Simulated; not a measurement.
## LuCrO$_{4}$: relaxation

input.yaml:

```yaml
crystal:
  lattice:
    - [-3.48696733, 3.48696733, 3.07530387]
    - [3.48696733, -3.48696733, 3.07530387]
    - [3.48696733, 3.48696733, -3.07530387]
  atoms:
    - { symbol: Lu, position: [0.0, 0.0, 0.0] }
    - { symbol: Lu, position: [0.75, 0.25, 0.5] }
    - { symbol: O, position: [0.511, 0.331, 0.18] }
    - { symbol: O, position: [0.081, 0.401, 0.32] }
    - { symbol: O, position: [0.151, 0.331, 0.82] }
    - { symbol: O, position: [0.081, 0.761, 0.68] }
    - { symbol: O, position: [0.239, 0.919, 0.32] }
    - { symbol: O, position: [0.669, 0.489, 0.82] }
    - { symbol: O, position: [0.599, 0.919, 0.68] }
    - { symbol: O, position: [0.669, 0.849, 0.18] }
    - { symbol: Cr, position: [0.5, 0.5, 0.0] }
    - { symbol: Cr, position: [0.25, 0.75, 0.5] }
kpoints:
  mp_grid: { grid: [4, 4, 4], shift: [0, 0, 0] }
magnetization:
  spin_polarized: true
scf:
  occupations: { method: fermi_dirac }
  lower_state_search: "off"
hamiltonian:
  pseudopotentials: { kind: paw }
  xc: pbe
  hubbard:
    projectors: all-electron-ortho-atomic
    sites: [{ species: Cr, l: d, u_eff: 2.67 }]
basis:
  ecutwfc: 420
  fft_grid_basis: typed
relax:
  max_steps: 60
  cell: { p_target: 0.0 }
output:
  forces: true
  stress: true
  eigenvalues: true
  bader: true
  populations: true
  elf: true
  write_potential: true
  volumetric_format: npy
  dos:
    e_range: [-12, 8]
    de: 0.05
    projected: { site_lists: { Cr: [Cr], Lu: [Lu], O: [O] } }
checkpoint:
  read: saved_state
```

Run with:

```bash
dft run input.yaml --threads 2 --pin off --max-ram 4096MiB --backend cpu --events-out ev --progress --plain --runs-dir out
```

Origin of the cell: a database entry, scaled a little.

The smearing width isn't typed, so it takes its default of 0.1 eV.

The saved state is a converged single point of the same cell, with its larger moments on Cr11 up, Cr12 up.

Steps («new basis» is an SCF on plane waves selected anew at the same cell):

```
step  ΔF (meV/atom)  max force component (eV/Å)  P (GPa)  volume (Å³)  SCF iterations   step was
   1            0.0                       2.899    16.17       149.57              10   accepted
   2          -71.7                       1.046     6.90       152.36               9   accepted
   3          -85.2                       0.187     0.16       156.23              10   accepted
   4          -86.1                       0.026     0.18       155.49               9   accepted
   5          -86.0                       0.009    -0.01       155.71               7   accepted
   6          -88.9                       0.007     0.35       155.71              11  new basis
   7          -88.8                       0.006     0.06       156.06               8   accepted
   8          -88.8                       0.001     0.00       156.16               8   accepted
   9          -88.8                       0.001     0.01       156.16               8  new basis
```

Step 1, with forces in eV/Å:

```xyz
12
Lattice="-3.487 3.487 3.075 3.487 -3.487 3.075 3.487 3.487 -3.075" Properties=species:S:1:pos:R:3:forces:R:3 pbc="T T T" step=1
Lu    0.000    0.000    0.000    0.000    0.000    0.000
Lu    0.000    3.487    1.538    0.000    0.000    0.000
O     0.000    1.255    2.036    0.000    2.899   -2.204
O     2.232    0.000    0.498   -2.899    0.000   -2.204
O     3.487    2.232   -1.039    0.000   -2.899   -2.204
O     4.742    0.000    0.498    2.899    0.000   -2.204
O     3.487   -1.255    2.577    0.000   -2.899    2.204
O     2.232    3.487    1.039   -2.899    0.000    2.204
O     3.487    1.255    2.577    0.000    2.899    2.204
O     1.255    0.000    4.115    2.899    0.000    2.204
Cr    0.000    0.000    3.075    0.000    0.000    0.000
Cr    3.487    0.000    1.538    0.000    0.000    0.000
```

Step 2, with forces in eV/Å:

```xyz
12
Lattice="-3.523 3.523 3.069 3.523 -3.523 3.069 3.523 3.523 -3.069" Properties=species:S:1:pos:R:3:forces:R:3 pbc="T T T" step=2
Lu    0.000    0.000    0.000    0.000    0.000    0.000
Lu    0.000    3.523    1.534    0.000    0.000    0.000
O     0.000    1.295    2.007    0.000    1.046   -0.812
O     2.228    0.000    0.473   -1.046    0.000   -0.812
O     3.523    2.228   -1.062    0.000   -1.046   -0.812
O     4.818    0.000    0.473    1.046    0.000   -0.812
O     3.523   -1.295    2.596    0.000   -1.046    0.812
O     2.228    3.523    1.062   -1.046    0.000    0.812
O     3.523    1.295    2.596    0.000    1.046    0.812
O     1.295    0.000    4.131    1.046    0.000    0.812
Cr    0.000    0.000    3.069    0.000    0.000    0.000
Cr    3.523    0.000    1.534    0.000    0.000    0.000
```

Step 3, with forces in eV/Å:

```xyz
12
Lattice="-3.545 3.545 3.109 3.545 -3.545 3.109 3.545 3.545 -3.109" Properties=species:S:1:pos:R:3:forces:R:3 pbc="T T T" step=3
Lu    0.000    0.000    0.000    0.000    0.000    0.000
Lu    0.000    3.545    1.554    0.000    0.000    0.000
O     0.000    1.315    2.025    0.000    0.179   -0.187
O     2.230    0.000    0.471   -0.179    0.000   -0.187
O     3.545    2.230   -1.083    0.000   -0.179   -0.187
O     4.859    0.000    0.471    0.179    0.000   -0.187
O     3.545   -1.315    2.637    0.000   -0.179    0.187
O     2.230    3.545    1.083   -0.179    0.000    0.187
O     3.545    1.315    2.637    0.000    0.179    0.187
O     1.315    0.000    4.192    0.179    0.000    0.187
Cr    0.000    0.000    3.109    0.000    0.000    0.000
Cr    3.545    0.000    1.554    0.000    0.000    0.000
```

Step 4, with forces in eV/Å:

```xyz
12
Lattice="-3.539 3.539 3.104 3.539 -3.539 3.104 3.539 3.539 -3.104" Properties=species:S:1:pos:R:3:forces:R:3 pbc="T T T" step=4
Lu    0.000    0.000    0.000    0.000    0.000    0.000
Lu    0.000    3.539    1.552    0.000    0.000    0.000
O     0.000    1.317    2.015    0.000   -0.026   -0.001
O     2.222    0.000    0.463    0.026    0.000   -0.001
O     3.539    2.222   -1.088    0.000    0.026   -0.001
O     4.856    0.000    0.463   -0.026    0.000   -0.001
O     3.539   -1.317    2.640    0.000    0.026    0.001
O     2.222    3.539    1.088    0.026    0.000    0.001
O     3.539    1.317    2.640    0.000   -0.026    0.001
O     1.317    0.000    4.192   -0.026    0.000    0.001
Cr    0.000    0.000    3.104    0.000    0.000    0.000
Cr    3.539    0.000    1.552    0.000    0.000    0.000
```

Step 6, with forces in eV/Å:

```xyz
12
Lattice="-3.539 3.539 3.108 3.539 -3.539 3.108 3.539 3.539 -3.108" Properties=species:S:1:pos:R:3:forces:R:3 pbc="T T T" step=6
Lu    0.000    0.000    0.000    0.000    0.000    0.000
Lu    0.000    3.539    1.554    0.000    0.000    0.000
O     0.000    1.316    2.018    0.000   -0.007   -0.006
O     2.223    0.000    0.464    0.007    0.000   -0.006
O     3.539    2.223   -1.090    0.000    0.007   -0.006
O     4.855    0.000    0.464   -0.007    0.000   -0.006
O     3.539   -1.316    2.644    0.000    0.007    0.006
O     2.223    3.539    1.090    0.007    0.000    0.006
O     3.539    1.316    2.644    0.000   -0.007    0.006
O     1.316    0.000    4.198   -0.007    0.000    0.006
Cr    0.000    0.000    3.108    0.000    0.000    0.000
Cr    3.539    0.000    1.554    0.000    0.000    0.000
```

Step 9, with forces in eV/Å:

```xyz
12
Lattice="-3.544 3.544 3.109 3.544 -3.544 3.109 3.544 3.544 -3.109" Properties=species:S:1:pos:R:3:forces:R:3 pbc="T T T" step=9
Lu    0.000    0.000    0.000    0.000    0.000    0.000
Lu    0.000    3.544    1.554    0.000    0.000    0.000
O     0.000    1.316    2.017    0.000   -0.001   -0.001
O     2.228    0.000    0.463    0.001    0.000   -0.001
O     3.544    2.228   -1.091    0.000    0.001   -0.001
O     4.859    0.000    0.463   -0.001    0.000   -0.001
O     3.544   -1.316    2.646    0.000    0.001    0.001
O     2.228    3.544    1.091    0.001    0.000    0.001
O     3.544    1.316    2.646    0.000   -0.001    0.001
O     1.316    0.000    4.200   -0.001    0.000    0.001
Cr    0.000    0.000    3.109    0.000    0.000    0.000
Cr    3.544    0.000    1.554    0.000    0.000    0.000
```

| Property | Result |
| --- | --- |
| Free energy lowered by | 88.8 meV/atom |
| Volume change | 4.40 % |
| Final pressure | 0.01 GPa |
| Relaxation steps listed | 9 |
| Site moments at the end (small spheres, which read low) | Cr11 +0.9, Cr12 +0.9 μB |
| Total moment | 2.00 μB |

Caveats: no spin-orbit coupling, though heavy elements are present; the database entry stands far from equilibrium and may be faulty; the k mesh is coarse if the cell is a metal; the magnetic state was chosen at the start cell and may not be the lowest after relaxing; the relaxation held the start's symmetry, so the end may be a saddle point.

Time: 4 min on 2 threads of Arm Neoverse V1 (shared host), peak memory 0.74 GiB, from a saved density.
